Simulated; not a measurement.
TePd: experiment and calculation

**The experiment to reproduce.**

“PdTe a 4.5K Type II BCS Superconductor”, 2014, arxiv:1411.1181 reports, for a powder of TePd at 300 K: lattice constant a 4.15331 ± 0.00015 Å; lattice constant c 5.6732 ± 0.0004 Å.

The results are compared with them further down.

Level of theory: DFT PBEsol, scalar-relativistic, plane waves, PAW.

Plane waves to 420 eV, a k mesh through Γ of 12×12×8 on the computed 4-atom cell and Gaussian smearing (0.10 eV); no spin polarisation.

Relaxed structure, symmetry kept:

```xyz
4
Lattice="4.1570 0.0000 0.0000 -2.0785 3.6000 0.0000 0.0000 0.0000 5.6180" Properties=species:S:1:pos:R:3 pbc="T T T"
Te    0.0000    2.4000    1.4045
Te    2.0785    1.2000    4.2135
Pd    0.0000    0.0000    0.0000
Pd    0.0000    0.0000    2.8090
```

```
Space group                                                       : P6_3/mmc (No. 194)
Volume per atom                                                   : 21.02 Å³
Formation energy from the elements' standard states (uncorrected) : -0.378 eV/atom
Kohn–Sham band gap                                                : none (metal)
Density of states at the Fermi level                              : 1.85 states/eV per cell
Löwdin character within 0.5 eV of the Fermi level                 : Te 5p 58 %, Pd 4d 33 %, unprojected 6 %
Bulk modulus                                                      : 116 GPa
Its pressure derivative                                           : 5.1
Bader charges (e)                                                 : Te (2 in the cell) 0.22, Pd (2 in the cell) -0.22
```

Spin-orbit coupling is left out, which matters for the bands of heavy elements.

Measured lattice constant a of TePd: 4.15331 Å (300 K; powder; the paper above). This calculation gives 4.157 Å (+0.1 %). 2 values of this kind are on record (4.152 to 4.15331 Å); this one was drawn at random among those near their median, those with a stated uncertainty first. Against the measured lattice constant c of TePd, 5.6732 Å (300 K; powder; the paper above), the calculated 5.618 Å is off by -1.0 %. 2 values of this kind are on record (5.671 to 5.6732 Å); this one was drawn at random among those near their median, those with a stated uncertainty first. The calculation is for 0 K without zero-point motion.

Cost: 6 runs of about 5.9 core-minutes in all, on Arm Neoverse V1 (shared hosts).